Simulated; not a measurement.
All numbers below come from an electronic-structure code, DFT PBE, scalar-relativistic, plane waves, PAW. All cells share a 420 eV cutoff and Γ-centred k meshes spaced about 0.3 Å⁻¹ or finer (0.25 for metals, 2π included). No spin polarisation.

A is a structure of ZrOs on record, a cell as deposited in COD. B is the lowest cell that a search over 30 trial structures found without seeing A, relaxed at this level.

A.

```
Zr Os
1.0
     3.26300    0.00000    0.00000
     0.00000    3.26300    0.00000
     0.00000    0.00000    3.26300
Zr Os
1 1
Direct
  0.50000 0.50000 0.50000
  0.00000 0.00000 0.00000
```

B.

```
Zr Os
1.0
     3.28217    0.00000    0.00000
     0.00000    3.28217    0.00000
     0.00000    0.00000    3.28217
Zr Os
1 1
Direct
  0.50000 0.50000 0.50000
  0.00000 0.00000 0.00000
```

Question: Did the search find A's structure, and how do the energies compare once A is relaxed?

Answer: A relaxes into the same structure; its volume changes by 1.8 % to 17.68 Å³/atom. The two are level, and the search found it.

These runs have no spin–orbit coupling, which can matter for Os. Some structure types and database cells were kept out of the candidates from the start, so a known form may be missing.

Cost: 3 of the runs behind this (PBE cell relaxation; inputs of 2 atoms) took 16 to 17 s of wall time each, on one thread of Arm Neoverse V2. Launch command: `dft run input.yaml --threads 1 --pin off --max-ram 2560MiB --backend cpu --events-out ev --progress --plain --runs-dir out`. The hosts were shared, and the program was a development build.
